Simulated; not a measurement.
# CoSi2: one cell, many SCF starts

How much does the result for CoSi2 depend on the starting moments? The same cell is run from several starts. System: CoSi2, the deposited crystal structure (space group Fm-3m, primitive cell doubled); the cell holds 6 atoms. Source: COD entry 9009010, which need not be the ambient phase.

The COD entry's cell or inner coordinates are ideal or old and differ from later refinements, so a difference from it is no clean test against experiment.

Computed with an electronic-structure code (DFT r2SCAN, PAW, plane waves, scalar-relativistic, unless a step's input says otherwise).

**Experimental background.**

The structural value is a (111) interlayer distance of 3.088 Å, from a specular synchrotron X-ray scan along the normal of a 100-monolayer epitaxial film on Si(111) [3]. The source finds it slightly smaller than in bulk and attributes the difference to strain [3], so it should not be converted into a cubic lattice parameter. Zero-point motion and thermal expansion lengthen the spacing relative to a static lattice, by roughly 0.3 % at room temperature.

Room-temperature resistivity is 16 μΩ cm for a film of about 110 nm on silicon, sputtered and annealed at 750 °C [1], and 17 μΩ cm for a 105 nm film on Si(111) [2]. Both include defect scattering, which a phonon-limited calculation omits.

Superconducting transitions, all measured resistively, depend strongly on the sample:
- about 1.6 K, the highest value in arc-melted polycrystalline bulk [2];
- 1.54 K, 105 nm film on Si(100) [2];
- 1.15 K, 7 nm film on Si(111) [2];
- 1.09 K and 0.73 K, epitaxial films of 100 and 10 monolayers on Si(111), taken at 10 % of the normal-state resistance [3].

The first two are unusually high against the 1.2–1.4 K commonly quoted for bulk. Within each source the thinner film has the lower transition, but thickness alone does not order the combined set. The thinnest films are poor tests of a bulk electron–phonon calculation.

Sources

[1] "Thermal Transport Across Metal Silicide-Silicon Interfaces: An Experimental Comparison between Epitaxial and Non-epitaxial Interfaces" (2016, arXiv:1609.01776)
[2] "Electronic conduction and superconducting properties of CoSi$_2$ films on silicon--an unconventional superconductor with technological potential" (2024, arXiv:2401.17601)
[3] "Growth, Electronic Structure and Superconductivity of Ultrathin Epitaxial CoSi2 Films" (2021, arXiv:2101.08437)

The runs below aren't set against these values.

**1. The system as given**

It takes space group Fm-3m (No. 225, cubic). Conventional cell: a = 5.356 Å, b = 5.356 Å, c = 5.356 Å, α = 90.00°, β = 90.00°, γ = 90.00°. Co (site symmetry m-3m) is surrounded by 8 Si at 2.32 Å. Si (site symmetry -43m) has 4 Co at 2.32 Å as nearest neighbours.

Coordinates:

```cif
data_structure
_symmetry_space_group_name_H-M 'Fm-3m'
_symmetry_Int_Tables_number 225
_cell_length_a 5.3560
_cell_length_b 5.3560
_cell_length_c 5.3560
_cell_angle_alpha 90.000
_cell_angle_beta 90.000
_cell_angle_gamma 90.000
_cell_volume 153.65
loop_
_atom_site_label
_atom_site_type_symbol
_atom_site_symmetry_multiplicity
_atom_site_Wyckoff_symbol
_atom_site_fract_x
_atom_site_fract_y
_atom_site_fract_z
_atom_site_occupancy
Co1 Co 4 a 0.00000 0.00000 0.00000 1
Si1 Si 8 c 0.75000 0.75000 0.25000 1
```

In tables a label like Si6 counts atoms in the order of input.yaml; a structure file may count by element.

First come: parallel moments, plain SCF; opposed moments +-, plain SCF; no spin polarisation; spin on, no moments given (the program may seed its own), plain SCF. What is tried next depends on their ends.

A plain SCF has the search for lower states switched off and ends at the first converged state. Ends within 0.2 meV/atom and 0.1 μB count as one state.

The total moment includes the space between the atomic spheres.

**2. Parallel moments, plain SCF**

input.yaml reads:

```yaml
crystal:
  lattice:
    - [0.0, 2.678, 2.678]
    - [5.356, 0.0, 5.356]
    - [2.678, 2.678, 0.0]
  atoms:
    - { symbol: Co, position: [0.0, 0.0, 0.0], spin: 3.0 }
    - { symbol: Co, position: [0.0, 0.5, 0.0], spin: 3.0 }
    - { symbol: Si, position: [0.25, 0.125, 0.25] }
    - { symbol: Si, position: [0.25, 0.625, 0.25] }
    - { symbol: Si, position: [0.75, 0.375, 0.75] }
    - { symbol: Si, position: [0.75, 0.875, 0.75] }
magnetization:
  spin_polarized: true
hamiltonian:
  xc: r2scan
  pseudopotentials: { kind: paw }
basis:
  ecutwfc: 500
kpoints:
  mp_grid: { grid: [6, 3, 6] }
scf:
  occupations: { method: fermi_dirac, width: 0.1 }
  lower_state_search: "off"
output:
  forces: true
  stress: true
```

What it wrote, shortened:

```text
[...]
Pseudopotentials: kind: paw
Pseudopotential: Co, paw, valence charge 17, recommended cutoff 500 eV (meta_gga), Co.paw
Pseudopotential: Si, paw, valence charge 4, recommended cutoff 500 eV (meta_gga), Si.paw
Functional definition: r2SCAN
[...]
Crystal: 6 atoms, lattice volume = 76.823 Å³
Basis set: ecut = 500 eV, 1919 PW (Γ), exchange–correlation on 120×240×120 points (64 copies of the dense FFT grid, shifted against one another)
Bands: 34, of which v1, the nominal top of the filled ones, is band 25 counted from 1 (24 counted from 0)
Symmetry: 24 space group operations
Space group: Fm-3m (ITA 225), of the structure as read, at distance tolerance 4.3e-5 Å
Magnetic group: BNS 225.116 (UNI 1618), of the structure as read, at distance tolerance 4.3e-5 Å
k-points: 16 of 108
[...]
Starting moments: Σ|m| = 6 μB on 2 of 6 sites
[...]
SCF iter   1: F=-12812.733870 eV  HF=-12820.065833 eV  |F-HF|=7.33e0  |Δ(HF+E_count)|=         —  Δρ=1.99e-1 (↑9.16e-2 ↓1.99e-1)  dr2=1.29e1  dr2_τ=2.37e-1  dr2_m=1.43e1  M=1.193 μB ∫|m|=2.357 μB  β_m=0.30  ethr=3.10e-3  ⟨swp⟩=7.1  Hψ=4967  notcnv=0
[...]
spin=Collinear: Kerker preconditioning applied to the charge; magnetization (m = ρ↑ − ρ↓) channel mixes plain (no charge-response kernel on spin).
[...]
spin-set hold released at iteration 2 (the charge has settled, or the pull on large starting moments outlasts its swing): the magnetisation degrees of freedom join the quasi-Newton model from the next iteration; the mixer history was flushed
[...]
WARN: the starting moments were not kept: the SCF closed with an absolute magnetisation of 2.1e-5 μB, where they sum to 6 μB in size (2 sites). That is at most 0.1 of that sum. Measured as dr2_m measures the in/out step, that magnetisation stands 3.0e-10 eV from none, at or under the [...]
this state was not tested for a lower state beside it, because the mixer in use, unlike msr1, does not test its closes by its own steps (another_mixer; see scf.mixing.algorithm and scf.lower_state_search)
SCF converged after 21 iterations
Magnetization: -0.0000 μB (25.0000 up, 25.0000 down)
Absolute magnetization: 0.0000 μB (∫|ρ↑−ρ↓|, with the PAW one-centre terms)
Spin contamination: 0.0000 ħ² per cell (⟨S²⟩ above its minimum at these occupations)
Per-site moments (μB) at R_I (Å): [(-7.1821985136624065e-6, 0.9566766129255744), (-7.182198513662405e-6, 0.9566766129255746), (5.923538928461928e-7, 0.9566766129255748), (5.923538928461922e-7, 0.9566766129255746), (5.923538929026887e-7, 0.9566766129255746), (5.923538929026885e-7, [...]
Free energy (F): -12821.781322 eV
[...]
E sigma→0 (E₀):  -12821.746073 eV
Entropy (-TS):   -0.070498 eV (-11.750 meV/atom)
Fermi energy:    12.874112 eV
[...]
--- Forces (eV/Å), atoms counted from 1 ---
  atom   1  Co     0.00000000    -0.00000000     0.00000000
  atom   2  Co     0.00000000     0.00000000     0.00000000
  atom   3  Si    -0.00000000     0.00000000    -0.00000000
  atom   4  Si    -0.00000000     0.00000000    -0.00000000
  atom   5  Si     0.00000000    -0.00000000     0.00000000
  atom   6  Si     0.00000000    -0.00000000     0.00000000
[...]
--- Stress (GPa, compression-positive) ---
       -4.210213       0.000000      -0.000000
        0.000000      -4.210213       0.000000
       -0.000000       0.000000      -4.210213
  P = ⅓ Tr σ = -4.2102 GPa (-42.102 kbar)
```

Run time: 19 s. Hardware: 2 threads of an x86-64 CPU, shared host; peak memory 0.68 GiB.

The state reached is non-magnetic, no gap on the k-mesh.

**3. Opposed moments +-, plain SCF**

input.yaml: that of step 2 with these lines changed.

```diff
@@ -7,3 +7,3 @@
     - { symbol: Co, position: [0.0, 0.0, 0.0], spin: 3.0 }
-    - { symbol: Co, position: [0.0, 0.5, 0.0], spin: 3.0 }
+    - { symbol: Co, position: [0.0, 0.5, 0.0], spin: -3.0 }
     - { symbol: Si, position: [0.25, 0.125, 0.25] }
```

What it wrote, shortened:

```text
[... 13 lines as in an earlier run ...]
Symmetry: 12 space group operations
Space group: R-3m (ITA 166), of the structure as read, at distance tolerance 4.3e-5 Å
Magnetic group: BNS 166.102 (UNI 1332), of the structure as read, at distance tolerance 4.3e-5 Å
[... 9 lines as in an earlier run ...]
Starting moments: Σ|m| = 6 μB on 2 of 6 sites
Starting magnetic order: antiferromagnet; a translation exchanges its spin sublattices: spin-degenerate at every k-point
[... 2 lines as in an earlier run ...]
spin-down is spin-up translated by (0, 0.5, 0): one eigenproblem is solved per k-point and the antiferromagnetic symmetry of the starting moments is kept exactly by this SCF (crystal.symmetry.spin_inversion_symmetry: false solves both channels; [...]
SCF iter   1: F=-12813.454033 eV  HF=-12820.259731 eV  |F-HF|=6.81e0  |Δ(HF+E_count)|=         —  Δρ=1.47e-1 (↑1.47e-1 ↓1.47e-1)  dr2=1.21e1  dr2_τ=2.17e-1  dr2_m=1.29e1  M=0.000 μB ∫|m|=2.478 μB  β_m=0.30  ethr=3.10e-3  ⟨swp⟩=6.4  Hψ=2509  notcnv=0  defer=5
[...]
WARN: the starting moments were not kept: the SCF closed with an absolute magnetisation of 2.3e-5 μB, where they sum to 6 μB in size (2 sites). That is at most 0.1 of that sum. Measured as dr2_m measures the in/out step, that magnetisation stands 1.2e-10 eV from none, at or under the [...]
[... 1 line as in an earlier run ...]
SCF converged after 20 iterations
Magnetization: 0.0000 μB (25.0000 up, 25.0000 down)
Absolute magnetization: 0.0000 μB (∫|ρ↑−ρ↓|, with the PAW one-centre terms)
Spin contamination: 0.0000 ħ² per cell (⟨S²⟩ above its minimum at these occupations)
Per-site moments (μB) at R_I (Å): [(-3.609124718689666e-6, 0.9566766129255744), (3.609124718689665e-6, 0.9566766129255746), (1.5672312212245616e-6, 0.9566766129255748), (-1.5672312212245612e-6, 0.9566766129255746), (-1.567231221235379e-6, 0.9566766129255746), (1.5672312212353776e-6, [...]
Free energy (F): -12821.781322 eV
[...]
E sigma→0 (E₀):  -12821.746073 eV
Entropy (-TS):   -0.070498 eV (-11.750 meV/atom)
Fermi energy:    12.874113 eV
[... 30 lines left out: energy terms, forces, stress ...]
```

Run time: 14 s. Hardware: 2 threads of an x86-64 CPU, shared host; peak memory 0.68 GiB.

This is the state of step 2 again (non-magnetic), after 20 iterations.

**4. No spin polarisation**

input.yaml: that of step 3 with these lines changed.

```diff
@@ -6,4 +6,4 @@
   atoms:
-    - { symbol: Co, position: [0.0, 0.0, 0.0], spin: 3.0 }
-    - { symbol: Co, position: [0.0, 0.5, 0.0], spin: -3.0 }
+    - { symbol: Co, position: [0.0, 0.0, 0.0] }
+    - { symbol: Co, position: [0.0, 0.5, 0.0] }
     - { symbol: Si, position: [0.25, 0.125, 0.25] }
@@ -12,4 +12,2 @@
     - { symbol: Si, position: [0.75, 0.875, 0.75] }
-magnetization:
-  spin_polarized: true
 hamiltonian:
```

What it wrote, shortened:

```text
[... 12 lines as in an earlier run ...]
Bands: 31, of which v1, the nominal top of the filled ones, is band 25 counted from 1 (24 counted from 0)
[... 10 lines as in an earlier run ...]
[...]
[... 2 lines as in an earlier run ...]
SCF iter   1: F=-12821.649040 eV  HF=-12821.632378 eV  |F-HF|=1.67e-2  |Δ(HF+E_count)|=         —  Δρ=1.82e-2  dr2=1.99e-1  dr2_τ=1.29e-1  ethr=1.77e-3  ⟨swp⟩=6.6  Hψ=2315  notcnv=0  defer=1
[...]
SCF iter   9: F=-12821.781322 eV  HF=-12821.781322 eV  |F-HF|=1.22e-8  |Δ(HF+E_count)|=   6.32e-8  Δρ=7.31e-6  dr2=3.21e-8  dr2_τ=3.33e-9  ethr=2.00e-10  ⟨swp⟩=3.8  Hψ=1911  notcnv=0
[...]
SCF converged after 9 iterations
Free energy (F): -12821.781322 eV
[...]
E sigma→0 (E₀):  -12821.746073 eV
Entropy (-TS):   -0.070499 eV (-11.750 meV/atom)
Fermi energy:    12.874128 eV
[... 30 lines left out: energy terms, forces, stress ...]
```

Wall time 5.8 s (2 threads of an x86-64 CPU, shared host); peak memory 0.63 GiB.

This is the state of step 2 again (non-magnetic), after 9 iterations.

**5. Spin on, no moments given (the program may seed its own), plain SCF**

input.yaml: that of step 4 with these lines changed.

```diff
@@ -25 +25,3 @@
   stress: true
+magnetization:
+  spin_polarized: true
```

What it wrote, shortened:

```text
band count auto-derived: 34 (N_el = 50.0; filled up to band 25; 31 by the electrons, moments and atoms)
[... 23 lines as in an earlier run ...]
[...]
[... 2 lines as in an earlier run ...]
SCF iter   1: F=-12807.596339 eV  HF=-12824.075351 eV  |F-HF|=1.65e1  |Δ(HF+E_count)|=         —  Δρ=7.80e-2 (↑7.80e-2 ↓7.80e-2)  dr2=2.03e1  dr2_τ=8.28e-2  dr2_m=0.00e0  M=0.000 μB ∫|m|=0.000 μB  β_m=0.30  ethr=3.10e-3  ⟨swp⟩=6.3  Hψ=2516  notcnv=0  defer=3
[...]
[... 1 line as in an earlier run ...]
[...]
spin=Collinear: Resta preconditioning applied to the charge; magnetization (m = ρ↑ − ρ↓) channel mixes plain (no charge-response kernel on spin).
[...]
SCF iter  15: F=-12821.781322 eV  HF=-12821.781322 eV  |F-HF|=4.10e-8  |Δ(HF+E_count)|=   1.73e-7  Δρ=5.53e-6 (↑5.53e-6 ↓5.53e-6)  dr2=6.91e-8  dr2_τ=2.30e-9  dr2_m=0.00e0  M=0.000 μB ∫|m|=0.000 μB  ethr=2.00e-10  ⟨swp⟩=3.5  Hψ=1948  notcnv=0
[...]
this state was not tested for a lower state beside it, because too few of the mixer's solves of this state at the end of the SCF gave a reading for the test (the SCF was short, the solves that were read can be of a state that the SCF has left, the mixer's history had been emptied shortly [...]
SCF converged after 15 iterations
Magnetization: 0.0000 μB (25.0000 up, 25.0000 down)
Absolute magnetization: 0.0000 μB (∫|ρ↑−ρ↓|)
Spin contamination: 0.0000 ħ² per cell (⟨S²⟩ above its minimum at these occupations)
Per-site moments (μB) at R_I (Å): [(0.0, 0.9566766129255744), (0.0, 0.9566766129255746), (0.0, 0.9566766129255748), (0.0, 0.9566766129255746), (0.0, 0.9566766129255746), (0.0, 0.9566766129255744)]
Free energy (F): -12821.781322 eV
[...]
E sigma→0 (E₀):  -12821.746074 eV
Entropy (-TS):   -0.070497 eV (-11.749 meV/atom)
Fermi energy:    12.874115 eV
[... 30 lines left out: energy terms, forces, stress ...]
```

Run time: 11 s. Hardware: 2 threads of an x86-64 CPU, shared host; peak memory 0.67 GiB.

Nothing new: the 15 iterations lead to the state found in step 2 (non-magnetic).

**6. Parallel moments scaled by 1.5, plain SCF**

input.yaml: that of step 5 with these lines changed.

```diff
@@ -6,4 +6,4 @@
   atoms:
-    - { symbol: Co, position: [0.0, 0.0, 0.0] }
-    - { symbol: Co, position: [0.0, 0.5, 0.0] }
+    - { symbol: Co, position: [0.0, 0.0, 0.0], spin: 4.5 }
+    - { symbol: Co, position: [0.0, 0.5, 0.0], spin: 4.5 }
     - { symbol: Si, position: [0.25, 0.125, 0.25] }
@@ -12,2 +12,4 @@
     - { symbol: Si, position: [0.75, 0.875, 0.75] }
+magnetization:
+  spin_polarized: true
 hamiltonian:
@@ -25,3 +27 @@
   stress: true
-magnetization:
-  spin_polarized: true
```

What it wrote, shortened:

```text
[... 12 lines as in an earlier run ...]
Bands: 36, of which v1, the nominal top of the filled ones, is band 25 counted from 1 (24 counted from 0)
[... 12 lines as in an earlier run ...]
Starting moments: Σ|m| = 9 μB on 2 of 6 sites
[... 2 lines as in an earlier run ...]
SCF iter   1: F=-12815.505443 eV  HF=-12815.347032 eV  |F-HF|=1.58e-1  |Δ(HF+E_count)|=         —  Δρ=2.41e-1 (↑1.65e-1 ↓2.41e-1)  dr2=7.90e0  dr2_τ=1.35e0  dr2_m=2.86e1  M=1.961 μB ∫|m|=3.411 μB  β_m=0.30  ethr=3.10e-3  ⟨swp⟩=8.3  Hψ=5513  notcnv=0
[...]
[... 1 line as in an earlier run ...]
[...]
spin-set hold released at iteration 10 (site moments contracting): the magnetisation degrees of freedom join the quasi-Newton model from the next iteration; the mixer history was flushed
[...]
SCF iter  26: F=-12821.781322 eV  HF=-12821.781322 eV  |F-HF|=3.82e-11  |Δ(HF+E_count)|=  6.31e-10  Δρ=1.53e-7 (↑8.25e-8 ↓1.53e-7)  dr2=1.80e-11  dr2_τ=3.55e-13  dr2_m=4.39e-12  M=-0.000 μB ∫|m|=0.000 μB  ethr=1.00e-12  ⟨swp⟩=1.0  Hψ=3098  notcnv=0
WARN: the starting moments were not kept: the SCF closed with an absolute magnetisation of 1.2e-5 μB, where they sum to 9 μB in size (2 sites). That is at most 0.1 of that sum. Measured as dr2_m measures the in/out step, that magnetisation stands 1.3e-10 eV from none, at or under the [...]
[... 1 line as in an earlier run ...]
SCF converged after 26 iterations
Magnetization: -0.0000 μB (25.0000 up, 25.0000 down)
Absolute magnetization: 0.0000 μB (∫|ρ↑−ρ↓|, with the PAW one-centre terms)
Spin contamination: 0.0000 ħ² per cell (⟨S²⟩ above its minimum at these occupations)
Per-site moments (μB) at R_I (Å): [(-4.441118657007698e-6, 0.9566766129255744), (-4.441118657007698e-6, 0.9566766129255746), (-1.3964879868934984e-7, 0.9566766129255748), (-1.396487986893497e-7, 0.9566766129255746), (-1.3964879863984336e-7, 0.9566766129255746), (-1.396487986398433e-7, [...]
Free energy (F): -12821.781322 eV
[...]
E sigma→0 (E₀):  -12821.746073 eV
Entropy (-TS):   -0.070498 eV (-11.750 meV/atom)
Fermi energy:    12.874113 eV
[... 30 lines left out: energy terms, forces, stress ...]
```

Wall time 26 s (2 threads of an x86-64 CPU, shared host); peak memory 0.68 GiB.

This is the state of step 2 again (non-magnetic), after 26 iterations.

**7. Comparing the starts**

```csv
step,iterations,state,moments of Co1 Co2 (μB),total (μB),gap (eV),pressure (GPa),above lowest (meV/atom)
2,21,1,0.00 0.00,0.00,none,-4.2,0.0
3,20,1,0.00 0.00,0.00,none,-4.2,0.0
4,9,1,0.00 0.00,0.00,none,-4.2,0.0
5,15,1,0.00 0.00,0.00,none,-4.2,0.0
6,26,1,0.00 0.00,0.00,none,-4.2,0.0
```

States are numbered from the lowest. Starts by step: 2 parallel moments, plain SCF; 3 opposed moments +-, plain SCF; 4 no spin polarisation; 5 spin on, no moments given (the program may seed its own), plain SCF; 6 parallel moments scaled by 1.5, plain SCF.

The 5 runs of this session took 76 s in all, from 5.8 s to 26 s each.

Decimal logarithm of the largest residual (eV) by iteration, counted through all cycles of a run:

```csv
iteration,step 2,step 3,step 4,step 5,step 6
1,1.2,1.1,-0.7,1.3,1.5
2,1.1,1.0,-0.6,0.4,1.2
3,0.8,0.8,-1.9,0.3,1.0
4,0.3,0.7,-2.9,0.3,0.8
5,-0.8,-0.4,-2.9,-0.2,0.6
6,-1.4,-0.7,-4.6,0.2,0.5
8,-2.4,-2.8,-5.9,-1.1,0.2
10,-2.6,-2.9,-,-3.4,-0.1
12,-3.5,-3.3,-,-3.1,-2.1
15,-6.6,-5.7,-,-7.2,-3.8
17,-7.2,-6.7,-,-,-5.1
19,-8.8,-7.5,-,-,-5.6
21,-10.7,-,-,-,-7.3
24,-,-,-,-,-9.2
26,-,-,-,-,-10.7
```

**8. Results**

| quantity | value |
| --- | --- |
| distinct states | 1 from 5 converged runs |
| lowest state | non-magnetic |
| total moment | 0.00 μB per cell |
| gap on the k-mesh | none |
| pressure | -4.2 GPa |
| largest force | 0.000 eV/Å |

Distinct end states: 1, from 5 converged runs. Spin polarisation gains nothing here: every starting moment dies out. The search isn't exhaustive: larger magnetic cells and non-collinear orders weren't tried.
